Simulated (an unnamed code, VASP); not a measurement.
## CsH in VASP and in the unnamed code

```xyz
2
Lattice="3.8437 0.0000 0.0000 0.0000 3.8437 0.0000 0.0000 0.0000 3.8437" Properties=species:S:1:pos:R:3 pbc="T T T"
Cs    0.0000    0.0000    0.0000
H     1.9218    1.9218    1.9218
```

Change from the starting cell: volume scaled by 1.02.

Alike in both runs: task single point; functional PBE; k mesh 7 × 7 × 7; occupations fermi-dirac, width 0.05 eV; no spin polarisation.

|  | VASP | unnamed code |
| --- | --- | --- |
| version | VASP 6.6.1 | unnamed code |
| potentials or method | VASP PAW PBE potentials, release 64 (Cs_sv, H) | unnamed-code PAW |
| plane-wave cutoff (eV) | 520 | 420 |
| valence electrons in the cell | 10 | 10 |

```tsv
	VASP	unnamed code	unnamed code less VASP
gap on the k mesh at the Fermi level (eV)	3.00	3.02	+0.024
least direct gap on the mesh (eV)	3.15	3.16	+0.012
pressure (GPa)	0.1	0.1	-0.03
```

Caveats: spin-orbit coupling is left out, which moves the levels of the heavy elements; an odd mesh through Γ misses points on the zone boundary, where band edges often lie (VASP); odd divisions of the mesh miss points on the zone boundary, where band edges often lie, so the gap on the mesh can be too wide (unnamed code).

Run times:

|  | VASP | unnamed code |
| --- | --- | --- |
| wall time | not given | 1.1 s |
| run on | 1 core | 1 thread |
| processor | Intel Xeon 6975P-C (Granite Rapids) | Intel Xeon at 2.3 GHz |
| launch command | `mpirun -np 1 vasp_std > vasp.out` | `dft run input.yaml --threads 1 --pin off --max-ram 3584MiB --backend cpu --events-out ev --progress --plain --runs-dir out` |

Each run was timed once on a host shared with other jobs, which can slow it. A run may also have computed things that aren't shown. The unnamed code was a development build. These times show the scale of the cost.
